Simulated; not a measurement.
## Notes on ScCuO₂

```
Cu Sc O
1.0
     3.22614    0.00000    0.00000
    -1.61307    2.79392    0.00000
     0.00000    0.00000   22.87268
Cu Sc O
4 4 8
Cartesian
  -0.0002 1.8627 2.8591
  -0.0002 1.8627 14.2954
  1.6129 0.9312 8.5773
  1.6129 0.9312 20.0136
  0.0000 0.0000 0.0000
  0.0000 0.0000 11.4363
  0.0000 0.0000 5.7182
  0.0000 0.0000 17.1545
  -0.0002 1.8627 1.0236
  -0.0002 1.8627 12.4599
  1.6129 0.9312 6.7417
  1.6129 0.9312 18.1781
  -0.0002 1.8627 4.6946
  -0.0002 1.8627 16.1310
  1.6131 0.9315 10.4128
  1.6131 0.9315 21.8491
```

Single point with PBE, with U = 6.11 eV and J = 0.67 eV on Cu d (all-electron-ortho-atomic projectors), collinear spin. Cutoff 420 eV, PAW datasets, 8×8×1 Γ-centred k mesh, fermi-dirac filling (width 0.1 eV).

The state carries no moments; the state need not be the lowest.

Task: What is the band gap?

Result: The gap is 3.24 eV, indirect or between spins (the least direct gap found is 3.30 eV). A semilocal functional usually gives too small a gap.

Task: Which atom feels the largest force, and which way?

Result: The largest is on O11 (and as large on other atoms): 0.50 eV/Å, components (0.00, 0.00, -0.50). It makes 180° with the line to a nearest neighbour, Cu3 at 1.84 Å, pointing away from it.

Task: Which element gives electrons and which takes them?

Result: Bader charges in e: Sc +2.03, Cu +0.52, O -1.28. In the mean Sc gives up most and O takes most.

Task: What do density and ELF say about some of the short contacts?

Result: Cu–O at 1.84 Å: least valence density 0.84 e/Å³ and ELF 0.23 there. Sc–O at 2.13 Å: least valence density 0.48 e/Å³ and ELF 0.16 there. These are pseudo-fields; inside the PAW spheres they differ from the all-electron ones.

Origin: a database entry at a rescaled volume. Caveats: the input typed no starting moments.

Timing: the run behind this (16 atoms in its input) took 2 min of wall time on 2 threads of Arm Neoverse V2, with a peak memory of 1.4 GiB. The command was `dft run input.yaml --threads 2 --pin off --max-ram 5120MiB --backend cpu --events-out ev --progress --plain --runs-dir out`. The host was shared, and the program was a development build.
